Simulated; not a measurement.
## Field gradients against strain in TlI

```xyz
2
Lattice="4.1980 0.0000 0.0000 0.0000 4.1980 0.0000 0.0000 0.0000 4.1980" Properties=species:S:1:pos:R:3 pbc="T T T"
Tl    0.0000    0.0000    0.0000
I     2.0990    2.0990    2.0990
```

Atom numbers follow the list: Tl1, I2.

The cell is COD entry 9008795, as deposited and not checked against the literature; nothing was relaxed.

Level of theory: DFT, LDA, all-electron PAW with datasets made for the crystal, scalar-relativistic.

Numerical set-up: a Γ-centred 6×6×6 k mesh, Fermi–Dirac smearing of 0.03 eV, cutoff 240 eV (chosen by the program for this cell), no spin polarisation.

The strain is applied along the Cartesian axes of the cell as listed (γ is the engineering shear, twice εxy = εyz = εzx). Fractional coordinates are held (clamped ions).

The columns are Cartesian components of the electric field gradient at the nuclei, in 10²¹ V/m².

Spin–orbit coupling is left out, which moves gradients at and beside heavy atoms by some per cent and at worst by a factor of two.

Only quantities that a quadratic follows smoothly over the whole series are listed; rougher ones are left out.

```tsv
γ	Vxy at Tl1	Vxy at I2
-0.0200	-1.62	0.67
0.0000	0.00	0.00
0.0100	0.72	-0.36
0.0200	1.38	-0.73
```

Question: Fit the series and give the gradient–strain slopes.

Answer: Least-squares fits y = p0 + p1 x + p2 x² to the rows give Vxy at Tl1: p1 = 75, p2 = -300; Vxy at I2: p1 = -35, p2 = -73. The slopes p1 are in 10²¹ V/m² per unit strain, for clamped ions.

Question: One run, at γ = -0.0100, is withheld. Predict its row.

Answer: The fits give -0.78, 0.34; the run gave -0.78, 0.34.

Run times: 5 timed runs behind this (inputs of 2 atoms) took 5.1 to 10 s of wall time each (median 5.4 s), on one thread of Arm Neoverse V2. Launch command: `dft run input.yaml --threads 1 --pin off --max-ram 3072MiB --backend cpu --events-out ev --progress --plain --runs-dir out`. The hosts were shared with other jobs. The program was a development build.
